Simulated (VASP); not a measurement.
Write the native input for VASP 6.6.1 that does the following.

* Task: band structure
* Functional: PBE
* Potentials or basis: VASP PAW PBE potentials, release 64 (Ba_sv, O)
* Cutoff: 520 eV
* k mesh: 6 × 6 × 6
* Occupations: gaussian, width 0.02 eV
* Spin: spin-orbit coupling, no magnetisation
* Ladder: free
* Further INCAR settings: ALGO = Normal; EDIFF = 1e-07

BaO:

```
Ba O
1.0
     0.00000    2.75000    2.75000
     2.75000    0.00000    2.75000
     2.75000    2.75000    0.00000
Ba O
1 1
Direct
  0.00000 0.00000 0.00000
  0.50000 0.50000 0.50000
```

One way to write it, as run:

POSCAR

```
BaO
1.0
    0.0000000000      2.7500000000      2.7500000000
    2.7500000000      0.0000000000      2.7500000000
    2.7500000000      2.7500000000      0.0000000000
Ba O
1 1
Direct
    0.0000000000      0.0000000000      0.0000000000
    0.5000000000      0.5000000000      0.5000000000
```

INCAR.step1

```
SYSTEM = BaO
PREC = Accurate
ENCUT = 520
EDIFF = 1E-7
ISMEAR = 0
SIGMA = 0.02
LREAL = .False.
LASPH = .True.
NELM = 80
ALGO = Normal
ISIF = 2
LWAVE = .False.
LCHARG = .True.
LNONCOLLINEAR = .True.
MAGMOM = 0 0 0 0 0 0
LORBIT = 11
LSORBIT = .True.
GGA_COMPAT = .False.
GGA = PE
KPAR = 2
```

KPOINTS.step1

```
regular mesh
0
Gamma
  6 6 6
  0 0 0
```

INCAR.step2

```
SYSTEM = BaO
PREC = Accurate
ENCUT = 520
EDIFF = 1E-7
ISMEAR = 0
SIGMA = 0.05
LREAL = .False.
LASPH = .True.
NELM = 80
ALGO = Normal
ISIF = 2
LWAVE = .False.
LCHARG = .False.
LNONCOLLINEAR = .True.
MAGMOM = 0 0 0 0 0 0
LORBIT = 11
LSORBIT = .True.
GGA_COMPAT = .False.
GGA = PE
ICHARG = 11
KPAR = 2
```

KPOINTS.step2

```
path GXWKGLUWLK,UX
20
line-mode
reciprocal
 0.0000000000  0.0000000000  0.0000000000  G
 0.5000000000  0.0000000000  0.5000000000  X

 0.5000000000  0.0000000000  0.5000000000  X
 0.5000000000  0.2500000000  0.7500000000  W

 0.5000000000  0.2500000000  0.7500000000  W
 0.3750000000  0.3750000000  0.7500000000  K

 0.3750000000  0.3750000000  0.7500000000  K
 0.0000000000  0.0000000000  0.0000000000  G

 0.0000000000  0.0000000000  0.0000000000  G
 0.5000000000  0.5000000000  0.5000000000  L

 0.5000000000  0.5000000000  0.5000000000  L
 0.6250000000  0.2500000000  0.6250000000  U

 0.6250000000  0.2500000000  0.6250000000  U
 0.5000000000  0.2500000000  0.7500000000  W

 0.5000000000  0.2500000000  0.7500000000  W
 0.5000000000  0.5000000000  0.5000000000  L

 0.5000000000  0.5000000000  0.5000000000  L
 0.3750000000  0.3750000000  0.7500000000  K

 0.6250000000  0.2500000000  0.6250000000  U
 0.5000000000  0.0000000000  0.5000000000  X
```

Potentials or basis: VASP PAW PBE potentials, release 64 (Ba_sv, O).

Launch:

```sh
$ cat potpaw_PBE.64/Ba_sv/POTCAR potpaw_PBE.64/O/POTCAR > POTCAR
$ cp INCAR.step1 INCAR
$ cp KPOINTS.step1 KPOINTS
$ mpirun -np 2 vasp_ncl > vasp.out
$ cp INCAR.step2 INCAR
$ cp KPOINTS.step2 KPOINTS
$ mpirun -np 2 vasp_ncl > vasp.out
```

Wall time 4.6 min on 2 MPI ranks on Intel(R) Xeon(R) Platinum 8175M CPU @ 2.50GHz (Skylake/Cascade Lake), on a shared host, peak memory 0.46 GiB a rank.
